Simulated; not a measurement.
# LaB₂C₂

Method: PBE, scalar-relativistic; no spin polarisation; PAW, 420 eV, Γ-centred 6×6×6 mesh, 0.05 eV Gaussian smearing. The datasets are the program's generated set soft_2.

```
CELL_PARAMETERS angstrom
5.39885 0.00000 0.00000
0.00000 5.39885 0.00000
0.00000 0.00000 3.99197
ATOMIC_POSITIONS crystal
La 0.00000 0.00000 0.00000
La 0.50000 0.50000 0.00000
B 0.36204 0.86204 0.50000
B 0.13796 0.36204 0.50000
B 0.63796 0.13796 0.50000
B 0.86204 0.63796 0.50000
C 0.16091 0.66091 0.50000
C 0.33909 0.16091 0.50000
C 0.83909 0.33909 0.50000
C 0.66091 0.83909 0.50000
```

The chain of runs began from a cell as deposited in COD, expanded in volume.

The run above is the reference. The same cell was run again with other input settings; several of them aren't fit for production, so the rows show the settings' effect and aren't properties of the material.

| keys changed | outcome | ΔE (meV/atom) | P (GPa) | gap on the mesh (eV) | cell moment (μB) | largest force component (eV/Å) | SCF iterations | rough core-seconds | new warnings |
| --- | --- | --- | --- | --- | --- | --- | --- | --- | --- |
| none (reference) | converged | 0.0 | 0.0 | metal | – | 0.001 | – | – | – |
| kpoints.mp_grid.grid: [6, 6, 6] → [9, 9, 9] | converged | 0.9 | 0.0 | metal | – | 0.002 | 7 | 40 | – |
| scf.occupations.method: "gaussian" → "fermi_dirac"; scf.occupations.width: 0.05 → 0.3; kpoints.mp_grid.grid: [6, 6, 6] → [5, 5, 5] | converged | 2.2 | 0.4 | metal | – | 0.056 | 6 | 10 | – |
| kpoints.mp_grid.grid: [6, 6, 6] → [4, 4, 4]; basis.xc_grid: 1; hamiltonian.xc: "pbe" → "rpbe" | converged | – | 3.2 | metal | – | 0.033 | 7 | 14 | – |
| hamiltonian.xc: "pbe" → "lda" | converged | – | -7.4 | metal | – | 0.018 | 7 | 19 | – |
| hamiltonian.hubbard: {"sites": [{"species": "La", "l": "f", "u_eff": 1.0}], "double_counting": "fll"} | converged | – | 0.3 | metal | – | 0.009 | 9 | 30 | filled band counts differ across k points |
| kpoints.mp_grid.grid: [6, 6, 6] → [3, 3, 3] | converged | -4.3 | 0.0 | 0.22 | – | 0.054 | 6 | 4 | – |
| crystal.symmetry: {"detect": false}; scf.eigensolver.kind: "davidson" | converged | 0.0 | 0.0 | metal | – | 0.001 | 8 | 130 | – |

ΔE is the energy with the smearing extrapolated to zero. It is left out where the change alters the Hamiltonian or the spin treatment. The varied runs start from atomic densities (corrected by the program's trained start where that serves), with the default search for lower states unless a row changes it.

(1) What happens with these changes: hamiltonian.dispersion: "d3bj"; total_charge: -1?

(2) What happens with these changes: kpoints.mp_grid.grid: [6, 6, 6] → [4, 4, 4]; accuracy: "high"?

Answers:

(1) outcome converged, P (GPa) -13.7, gap on the mesh (eV) metal, largest force component (eV/Å) 0.105, SCF iterations 8, rough core-seconds 23.

(2) outcome converged, ΔE (meV/atom) 1.3, P (GPa) 0.1, gap on the mesh (eV) metal, largest force component (eV/Å) 0.032, SCF iterations 8, rough core-seconds 16.

The pair part of a dispersion correction pulls inward (a three-body part mostly pushes out), and in metals and ionic crystals with large ions it often overbinds.

Of the reference: Scalar-relativistic only: spin–orbit splittings of the heavy atoms' levels are missing.

Hardware for the timed runs behind this: 4 threads of Arm Neoverse N1. The hosts were shared, and the program was a development build.
